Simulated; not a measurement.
Deforming GdSe

```
Gd Se
1.0
     0.00000    2.88550    2.88550
     2.88550    0.00000    2.88550
     2.88550    2.88550    0.00000
Gd Se
1 1
Direct
  0.00000 0.00000 0.00000
  0.50000 0.50000 0.50000
```

Atom numbers follow the list: Gd1, Se2.

The cell is COD entry 9008640, as deposited and not checked against the literature; nothing was relaxed.

Where the f shell is localised, expect the real compound to differ from this run without U.

The magnetic state is the one reached from the start moments; no search over orders was made, so it needn't be the ground state.

Spin–orbit coupling is left out, though it moves levels of the heavy atoms by tenths of an eV or more.

All numbers below come from an electronic-structure code, DFT, PBE, all-electron LAPW, scalar-relativistic.

Sampling and basis: a Γ-centred 11×11×11 k mesh, Fermi–Dirac smearing of 0.03 eV, basis error target 0.25 meV/atom, spin-polarised from start moments Gd1 7 μB.

The unchanged cell is at 3.30 GPa.

In a metal, stresses and small energies carry noise from the k mesh.

x, y and z are the Cartesian axes of the cell as listed; fractional coordinates follow a strain, and an engineering shear is twice the off-diagonal strain component.

Question: One change gave: energy change +10 meV/atom; stress change (xx, yy, zz, yz, xz, xy) -1.94, -1.94, 4.49, 0.00, 0.00, 0.00 GPa, compression positive; moment 6.73 → 6.74 μB. Which change was it?
A. atom 2 (Se) moved by (0.0000, 0.0000, 0.1200) Å
B. z strained by +1.5 % at fixed volume
C. z strained by -2 % at fixed volume

Answer: C. For z strained by +1.5 % at fixed volume: energy change +5 meV/atom; stress change (xx, yy, zz, yz, xz, xy) 1.52, 1.52, -2.73, 0.00, 0.00, 0.00 GPa, compression positive; moment 6.73 → 6.73 μB. For atom 2 (Se) moved by (0.0000, 0.0000, 0.1200) Å: energy change +26 meV/atom; stress change (xx, yy, zz, yz, xz, xy) -0.06, -0.06, 1.60, 0.00, 0.00, 0.00 GPa, compression positive; change of the force on Se2 (0.000, 0.000, -0.880) eV/Å; moment 6.73 → 6.74 μB.

Question: What force constant does this one finite step give for Se2 along its displacement (all its periodic images move with it)?

Answer: k = −ΔF·u/|u|² = 7.34 eV/Å², so the force pulls the atom back.

Time and hardware: 4 timed runs behind this (inputs of 2 atoms) needed 2.7 to 4.9 min of wall time each, on one thread (processor not recorded). The program was a development build.
